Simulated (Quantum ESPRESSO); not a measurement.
**GeSe under changes of volume**

One of the cells (22.151 Å³/atom); the others are scaled copies at fixed shape and fractional positions:

```
Se Ge
1.0
     0.00000    2.80845    2.80845
     2.80845    0.00000    2.80845
     2.80845    2.80845    0.00000
Se Ge
1 1
Direct
  0.50000 0.50000 0.50000
  0.00000 0.00000 0.00000
```

Measurements of this composition are mostly on another form, of space group No. 62.

```yaml
Program: Quantum ESPRESSO 7.5
Functional: PBE
Potentials_or_basis: SSSP 1.3 efficiency PBE
Cutoff: 748 eV
Density_cutoff: 5987 eV
k_mesh: 8 × 8 × 8
Occupations: fermi-dirac, width 0.05 eV
Spin: no spin polarisation
```

| volume (Å³/atom) | energy over the lowest point (meV/atom) | pressure (GPa) | gap on the mesh (eV) |
| --- | --- | --- | --- |
| 20.822 | 31.80 | 5.9 | 0.36 |
| 21.265 | 17.72 | 4.3 | 0.28 |
| 21.708 | 8.02 | 2.8 | 0.21 |
| 22.151 | 2.25 | 1.4 | 0.14 |
| 22.594 | 0.00 | 0.2 | 0.07 |
| 23.037 | ? | ? | ? |
| 23.481 | 4.60 | -1.8 | 0.05 |

Problem. What does the run at 23.037 Å³/atom give?

Solution. Energy over the lowest point 0.89 meV/atom; pressure -0.8 GPa; gap on the mesh 0.01 eV.

Worked out: A Birch-Murnaghan fit of order 3 (a polynomial in V^(-2/3)) to the other rows has its minimum at 22.68 Å³/atom with B0 = V·E''(V) = 57 GPa and B' = 4.7. It gives 0.89 meV/atom at 23.037 Å³/atom, against the run's 0.89, and -dE/dV = -0.8 GPa, against -0.8.

Energies are extrapolated to zero smearing.

A mesh can miss the band edges. Spin-orbit coupling on Ge, Se is left out.

Run times: 7 timed runs behind this (PBE single point; inputs of 2 atoms) took 18 to 24 s of wall time each (median 20 s), on one thread of Intel Xeon Platinum 8488C (Sapphire Rapids). Launch command: `OMP_NUM_THREADS=1 pw.x -in pw.in > pw.out`. The hosts were shared with other jobs, which can slow a run.
